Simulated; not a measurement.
# Calculated gradients around a point defect for CaO with Se replacing O

Defect: Se replacing O, neutral cell, 54 atoms; a supercell of CaO (rock salt type, Fm-3m) built from a COD entry, with the ions relaxed around the defect (PBE).

Space group Fm-3m (No. 225); a = 14.4390 Å.

```csv
site,Wyckoff,site symmetry,x,y,z
Ca1,32f,.3m,0.3336,0.8336,0.8336
Ca2,24e,4m.m,0.5000,0.0000,0.8192
Ca6,48h,m.m2,0.8329,0.1671,0.0000
Ca27,4a,m-3m,0.0000,0.5000,0.5000
Se,4b,m-3m,0.5000,0.0000,0.0000
O29,48i,m.m2,0.6689,0.1689,0.0000
O32,32f,.3m,0.8337,0.1663,0.1663
O42,24e,4m.m,0.0000,0.5000,0.3367
```

One atom of each set is listed; the run and its k-mesh use a cell of 54 atoms with edges of 10.21, 10.21, 10.21 Å.

Level of theory: DFT, PBE, plane waves and PAW, scalar-relativistic, 420 eV cutoff, Γ-centred 2×2×2 k-points, Fermi–Dirac smearing 0.01 eV.

V_zz is the principal component of the electric field gradient with the largest magnitude, η = (V_xx − V_yy)/V_zz and C_Q = eQV_zz/h.

Moments used: Q(43Ca) = -40.80 mb; Q(17O) = -25.58 mb. A dash for C_Q marks nuclei without such a moment.

Question: What gradients do the nuclei at and around the defect feel?

Answer: The run is not spin-polarised.

```
site  atoms alike  distance (Å)  V_zz (10²¹ V/m²)     η  C_Q (MHz)
  Se            1          0.00              0.00     –          –
 Ca2            6          2.61             -3.25  0.00       3.21
 O29           12          3.45             -0.70  0.69      0.434
 Ca1            8          4.16              0.23  0.00     -0.230
 O42            6          4.86             -1.21  0.00      0.749
 Ca6           12          5.38             -0.63  0.87      0.622
 O32            8          5.89             0.017  0.00     -0.011
Ca27            1          7.22              0.00     –          0
```

In the pure host every site is cubic and has no gradient, so all of these come from the defect and its images; values under about 0.05 can also be noise of the relaxation.

The impurity has 6 Ca at 2.61 Å.

The defect repeats with the cell of 54 atoms, so it feels its images. Ca6, O32 and Ca27 lie about as near to a second image as to the first, so V_zz and η there (zeros too) aren't those beside a lone defect. The relaxation keeps the site symmetry m-3m of the start, so the impurity can't leave its site; a start off the site could end lower. Where η is near 1 the sign of V_zz means little.

The run behind this (54 atoms in its input) needed 3.6 min of wall time on one thread of Arm Neoverse V1, with a peak memory of 1.7 GiB. Command: `dft run input.yaml --threads 1 --pin off --max-ram 3072MiB --backend cpu --events-out ev --progress --plain --runs-dir out`. The machine was shared, and the program was a development build.
